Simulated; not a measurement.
# TaS2: the cost of one run

Method: DFT PBE+D3(BJ), scalar-relativistic, plane waves, PAW.

6 further runs of the same task are left out: 6 set aside as unsound or not needed.

### Step 1. The system as given

It takes space group P-3m1 (No. 164, trigonal). The conventional cell has a = 3.328 Å, b = 3.328 Å, c = 5.787 Å, α = 90.00°, β = 90.00°, γ = 120.00°. Around Ta (site symmetry -3m) lie 6 S at 2.47 Å. S (site symmetry 3m) has 3 Ta at 2.47 Å as nearest neighbours.

As a file:

```cif
data_structure
_symmetry_space_group_name_H-M 'P-3m1'
_symmetry_Int_Tables_number 164
_cell_length_a 3.3283
_cell_length_b 3.3283
_cell_length_c 5.7868
_cell_angle_alpha 90.000
_cell_angle_beta 90.000
_cell_angle_gamma 120.000
_cell_volume 55.52
loop_
_atom_site_label
_atom_site_type_symbol
_atom_site_symmetry_multiplicity
_atom_site_Wyckoff_symbol
_atom_site_fract_x
_atom_site_fract_y
_atom_site_fract_z
_atom_site_occupancy
Ta1 Ta 1 a 0.00000 0.00000 0.00000 1
S1 S 2 d 0.33333 0.66667 0.26700 1
```

It is the result of an earlier relaxation at this level (volume 18.51 Å³/atom; gap on the mesh: none (metal)).

### Step 2. The scan

Gamma surface: rigid slide across a plane, one fault a cell; the plane is (0 0 1) of the conventional cell, and the faces at the cut hold S and S.

First coordinate, slide along a1: 12 values from 0.000 to 0.917, periodic. Second coordinate, slide along a2: 12 values from 0.000 to 0.917, periodic.

Nothing else is relaxed (rigid halves, spacing across the cut fixed). Energies count from the perfect crystal. Points are written as (first, second).

The two vectors of the plane (Å): (-3.328, 0.000, 0.000); (-1.664, -2.882, 0.000).

### Step 3. The run at (2/12, 2/12) of the map's two axes

File input.yaml:

```yaml
crystal:
  lattice:
    - [-3.3283270127, 0.0, 0.0]
    - [-1.6641635063, -2.8824157451, 0.0]
    - [-0.8320817532, -0.4804026242, 11.5736721893]
  atoms:
    - { symbol: Ta, position: [-0.0416666667, 0.9583333333, 0.25] }
    - { symbol: Ta, position: [-0.125, 0.875, 0.75] }
    - { symbol: S, position: [0.1860834625, 0.1860834624, 0.8834992253] }
    - { symbol: S, position: [0.2694167958, 0.2694167958, 0.3834992253] }
    - { symbol: S, position: [0.6472498709, 0.6472498709, 0.1165007747] }
    - { symbol: S, position: [0.5639165376, 0.5639165375, 0.6165007747] }
basis:
  ecutwfc: 420
kpoints:
  mp_grid: { grid: [13, 13, 4] }
hamiltonian:
  xc: pbe
  dispersion: d3bj
scf:
  occupations: { method: gaussian, width: 0.15 }
output:
  forces: true
  stress: true
  eigenvalues: true
```

On the command line:

```sh
dft run input.yaml --threads 2 --pin off --max-ram 4096MiB --backend cpu --events-out ev --progress --plain --runs-dir out
```

Q: Estimate wall time and peak memory on 2 threads of Intel Xeon 6975P-C (Granite Rapids), shared host.

About 9.1 s, with a peak of 0.73 GiB.
